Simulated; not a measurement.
The system is Fe.

```
Fe
1.0
     2.41537    0.00000    0.00000
     1.20126    2.35867    0.00000
     0.00726   -0.00016    4.27309
Fe
2
Direct
  0.13700 0.22948 0.25000
  0.86300 0.77052 0.75000
```

This isn't the form of Fe at room conditions, which is bcc.

- Program: an electronic-structure code
- Task: single point
- Functional: PBE
- Potentials or basis: built-in PAW
- Cutoff: 420 eV (not typed: the program's choice for these potentials)
- k mesh: 12 × 11 × 6
- Occupations: fermi-dirac, width 0.05 eV
- Spin: collinear spin, ferromagnetic start
- Starting moments: [3.0, 3.0] μB

On this cell: pressure -3.3 GPa; largest force 0.068 eV/Å; net moment 5.02 μB per cell; site moments Fe +2.53 μB; band gap on the k mesh none (metal or under the smearing width).

The same run follows on a disturbed copy (atoms moved at random, drawn with an rms of 0.05 Å):

```xyz
2
Lattice="2.4154 0.0000 0.0000 1.2013 2.3587 0.0000 0.0073 -0.0002 4.2731" Properties=species:S:1:pos:R:3 pbc="T T T"
Fe    0.6059    0.5637    1.0886
Fe    3.0522    1.8970    3.2007
```

Q: What changes?

A: The energy (extrapolated to zero smearing) moves by +1.3 meV/atom; pressure -3.1 GPa; largest force 0.244 eV/Å; net moment 5.04 μB per cell; site moments Fe +2.54 μB; band gap on the k mesh none (metal or under the smearing width).

Forces on the atoms (eV/Å):
```
Fe  -0.056  0.073 -0.226
Fe   0.056 -0.073  0.226
```

Stress tensor (GPa, compression positive):
```
-2.81  0.72  0.10
 0.72 -3.84 -0.20
 0.10 -0.20 -2.79
```

Cost: of two timed runs behind this (PBE single point; inputs of 2 atoms), the shorter took 54 s of wall time and the longer 72 s, on one thread of Arm Neoverse N1. Launch command: `dft run input.yaml --threads 1 --pin off --max-ram 2560MiB --backend cpu --events-out ev --progress --plain --runs-dir out`. The hosts were shared, so the times are rough. The program was a development build.
